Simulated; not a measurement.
**Varying the input for HgS**

The reference input for the program (plane-wave DFT with PAW):

```yaml
crystal:
  lattice:
    - [0.0, 2.790765, 2.790765]
    - [2.790765, 0.0, 2.790765]
    - [2.790765, 2.790765, 0.0]
  atoms:
    - { symbol: Hg, position: [0.0, 0.0, 0.0] }
    - { symbol: S, position: [0.5, 0.5, 0.5] }
basis:
  ecutwfc: 420
kpoints:
  mp_grid: { grid: [8, 8, 8] }
hamiltonian:
  xc: pbe
scf:
  occupations: { method: gaussian, width: 0.1 }
output:
  forces: true
  stress: true
  eigenvalues: true
```

Command:

```bash
dft run input.yaml --threads 1 --pin off --max-ram 1331MiB --backend cpu --events-out ev --progress --plain --runs-dir out
```

The run converges in 6 SCF iterations on 29 irreducible k-points: pressure -0.62 GPa, no gap.

The inputs are trials, many of them unsound on purpose. Their numbers show the effect of the settings and aren't properties of the material. Each trial's input is given as a difference from the reference's; energies are extrapolated to zero smearing where there is one, and pressure is positive in compression.

Question: Trial 1:

```diff
 kpoints:
+  band_path: { path: [VBM, CBM], npoints: 5 }
 hamiltonian:
-  xc: pbe
+  xc: pbesol
 scf:
-  occupations: { method: gaussian, width: 0.1 }
+  occupations: { method: fermi_dirac, width: 0.029 }
 output:
+  efg: {}
```

How does this run end?

Answer: The run converges in 6 SCF iterations on 29 irreducible k-points: pressure -4.92 GPa, no gap. It warns that field gradients leave spin–orbit coupling out.

Question: Trial 2 (volume scaled):

```diff
 crystal:
   lattice:
-    - [0.0, 2.790765, 2.790765]
-    - [2.790765, 0.0, 2.790765]
-    - [2.790765, 2.790765, 0.0]
+    - [0.0, 2.990140795, 2.990140795]
+    - [2.990140795, 0.0, 2.990140795]
+    - [2.990140795, 2.990140795, 0.0]
 kpoints:
-  mp_grid: { grid: [8, 8, 8] }
+  mp_grid: { grid: [6, 6, 6], shift: [0, 0, 0.5] }
 hamiltonian:
-  xc: pbe
+  xc: lda
 scf:
-  occupations: { method: gaussian, width: 0.1 }
+  occupations: { method: tetrahedron }
+  mixing: { algorithm: msr1, beta: 0.29 }
+  max_iter: 54
```

How does this run end?

Answer: The run converges in 7 SCF iterations on 28 irreducible k-points: pressure -12.70 GPa, no gap. It warns that the printed bands weren't solved further after the SCF; that the mesh lowers the symmetry; that forces and stress under tetrahedra may miss the energy's slope.

Question: Trial 3:

```diff
 basis:
+  ecutrho_ratio: 10
```

How does this run end?

Answer: The run converges in 6 SCF iterations on 29 irreducible k-points: energy 0.01 meV per atom above the reference, pressure -0.62 GPa, no gap.

Wall time of the runs with 2 atoms in the input: LDA single point, 2.5 s; PBE single point (2 runs), 2 to 3.4 s each; PBEsol single point, 8 s. They ran on one thread (processor not recorded). The times give a sense of scale, and aren't a controlled comparison. The program was a development build.
